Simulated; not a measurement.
## CaS: symmetry broken, then relaxed

The calculation used DFT PBEsol, scalar-relativistic, plane waves, PAW. The runs took a 420 eV cutoff, a Γ-centred 8×8×8 mesh and Gaussian smearing (0.05 eV). No spin polarisation. Energies are free energies at this smearing, counted from the undisturbed cell; pressure is positive in compression.

The undisturbed cell (relaxed at this level):

```
Ca S
1.0
     0.00000    2.81719    2.81719
     2.81719    0.00000    2.81719
     2.81719    2.81719    0.00000
Ca S
1 1
Direct
  0.00000 0.00000 0.00000
  0.50000 0.50000 0.50000
```

The atoms are displaced (Å, in the unstrained cell):

```csv
atom,ux,uy,uz
Ca1,-0.133,-0.051,-0.272
S2,0.133,0.051,0.272
```

The cell is strained by (0.0915, -0.0838, -0.0508, -0.0278, 0.0546, -0.0703) (xx, yy, zz, yz, xz, xy; engineering shear). Cell and atoms are then relaxed.

Q: Does the relaxation return to the undisturbed structure?

A: Yes (up to a choice of domain or origin): same space group and volume, and an energy 0.0 meV/atom from it. The disturbance itself cost 778.6 meV/atom. The final space group reads Fm-3m (tolerance 0.05 Å) and the volume changes by -0.10 %.

Final structure:

```
Ca S
1.0
    -0.00017    2.81556    2.81606
     2.81656   -0.00054    2.81640
     2.81629    2.81560   -0.00022
Ca S
1 1
Direct
  0.99997 0.00001 0.00000
  0.50003 0.49999 0.50000
```

The relaxation, step by step (energy from the first step; small jumps at an unchanged geometry come where the plane waves are selected anew for the new cell):

| step | ΔE (meV/atom) | largest force component (eV/Å) | pressure (GPa) |
| --- | --- | --- | --- |
| 1 | 0.0 | 5.998 | 19.39 |
| 2 | -596.7 | 1.659 | 4.50 |
| 3 | -729.4 | 0.736 | 2.19 |
| 4 | -778.3 | 0.009 | -0.13 |
| 5 | -778.4 | 0.000 | 0.00 |
| 6 | -778.6 | 0.000 | 0.02 |

Cost: 3 runs of about 2 core-minutes in all, on Arm Neoverse V1 (shared hosts).